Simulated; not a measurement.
# Al2Pt: the effect of functional

Al2Pt:

```xyz
3
Lattice="0.0000 2.9151 2.9151 2.9151 0.0000 2.9151 2.9151 2.9151 0.0000" Properties=species:S:1:pos:R:3 pbc="T T T"
Pt    0.0000    0.0000    0.0000
Al    4.3726    4.3726    4.3726
Al    1.4575    1.4575    1.4575
```

The cell isn't the ideal one: volume scaled by 0.96.

Alike in all runs:

| Property | Result |
| --- | --- |
| Program | unnamed code |
| Task | single point |
| Potentials or basis | all-electron LAPW, scalar-relativistic |
| Basis error allowed | 0.002 eV/atom |
| k mesh | 8 × 8 × 8 |
| Occupations | fermi-dirac, width 0.05 eV |
| Spin | no spin polarisation |

```tsv
functional	cutoff	pressure (GPa)
LDA	245 eV (chosen from the basis error)	1.8
PBEsol	244 eV (chosen from the basis error)	5.1
r2SCAN	244 eV (chosen from the basis error)	?
```

**Question.** What does the run with functional r2SCAN give?

**Answer.** Pressure 5.9 GPa.

Wall time of the runs with 3 atoms in the input: PBEsol single point, 7.2 s; LDA single point, 7.3 s; r2SCAN single point, 9.1 s. They ran on 2 threads of Arm Neoverse V1. This isn't a like-for-like benchmark. The hosts were shared with other jobs. The program was a development build.
